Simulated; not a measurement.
CdS (Greenockite):

```
Cd S
1.0
     4.15000    0.00000    0.00000
    -2.07500    3.59401    0.00000
     0.00000    0.00000    6.73700
Cd S
2 2
Direct
  0.66667 0.33333 0.50000
  0.33333 0.66667 0.00000
  0.66667 0.33333 0.87500
  0.33333 0.66667 0.37500
```

Program: an electronic-structure code. Alike in all runs: task band structure; potentials or basis all-electron LAPW, scalar-relativistic; no spin polarisation; cell as given; k mesh 7 × 7 × 4; cutoff (eV) 227; smearing fermi-dirac 0.05 eV; basis error allowed 0.002 eV/atom.

Q: Order these runs on this cell by their pressure, lowest first.
A. level PBEsol
B. level r2SCAN
C. level LDA

A: C (-3.1 GPa), A (-1.0 GPa), B (0.7 GPa).

Time and hardware: 3 timed runs behind this (inputs of 4 atoms) took 17 to 18 s of wall time each, on 2 threads of Intel Xeon at 2.6 GHz (Ice Lake). The hosts were shared, so the times are rough. The program was a development build.
